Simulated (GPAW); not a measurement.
Here is a GPAW 26.7.0 calculation.

The input run.py:

```python
from ase import Atoms
from ase.eos import EquationOfState
from ase.io import Trajectory
from ase.units import GPa
from ase.parallel import parprint
from gpaw import GPAW, PW

atoms = Atoms(['Sn'],
              cell=[[-2.029189411, 2.029189411, 1.6607599896],
                    [2.029189411, -2.029189411, 1.6607599896],
                    [2.029189411, 2.029189411, -1.6607599896]],
              scaled_positions=[[0.0, 0.0, 0.0]],
              pbc=True)

traj = Trajectory('eos.traj', 'w')
volumes, energies = [], []
for x in [0.94, 0.96, 0.98, 1.0, 1.02, 1.04, 1.06]:
    a = atoms.copy()
    a.set_cell(atoms.cell * x**(1 / 3), scale_atoms=True)
    calc = GPAW(mode=PW(600),
                xc='MGGA_X_R2SCAN+MGGA_C_R2SCAN',
                kpts={'size': (10, 10, 10), 'gamma': True},
                occupations={'name': 'fermi-dirac', 'width': 0.05},
                nbands=14,
                convergence={'density': 1e-05, 'energy': 1e-05},
                maxiter=150,
                txt=f'eos-{x:.2f}.txt')
    a.calc = calc
    energies.append(a.get_potential_energy(force_consistent=True))
    volumes.append(a.get_volume())
    p = -a.get_stress()[:3].mean() / GPa
    calc.write(f'eos-{x:.2f}.gpw')
    traj.write(a)
    parprint(f'{x:.2f} {volumes[-1]:10.4f} A^3 {energies[-1]:14.6f} eV {p:9.3f} GPa', flush=True)

v0, e0, B = EquationOfState(volumes, energies, eos='birchmurnaghan').fit()
parprint(f'V0 = {v0:.4f} A^3, E0 = {e0:.6f} eV, B0 = {B / GPa:.2f} GPa')
```

Potentials or basis: GPAW PAW data sets (gpaw-data 1.2.1), pw.

The run is started by

```console
$ OMP_NUM_THREADS=1 mpirun -n 4 gpaw python run.py
```

Problem. What does it give for the equilibrium volume?

Solution. 27.06 Å³/atom (rough: see the caveat).

Problem. Predict the bulk modulus at fixed shape and positions.

Solution. 52 GPa (rough).

Energy against volume, from the lowest point:
```csv
volume (Å³/atom),energy (meV/atom)
25.712,11.80
26.259,3.72
26.806,0.00
27.353,0.08
27.901,3.51
28.448,9.87
28.995,18.84
```

Caveat: the cell was scaled at fixed shape and fractional positions, which overstates the stiffness of a crystal with free parameters, most of all of layers and chains; the PAW data sets were made with another functional, which shifts forces and pressure a little.

Cost: the r2SCAN equation of state behind this took 2 min on 4 MPI ranks of Arm Neoverse V2. The host was shared with other jobs, which can slow a run.
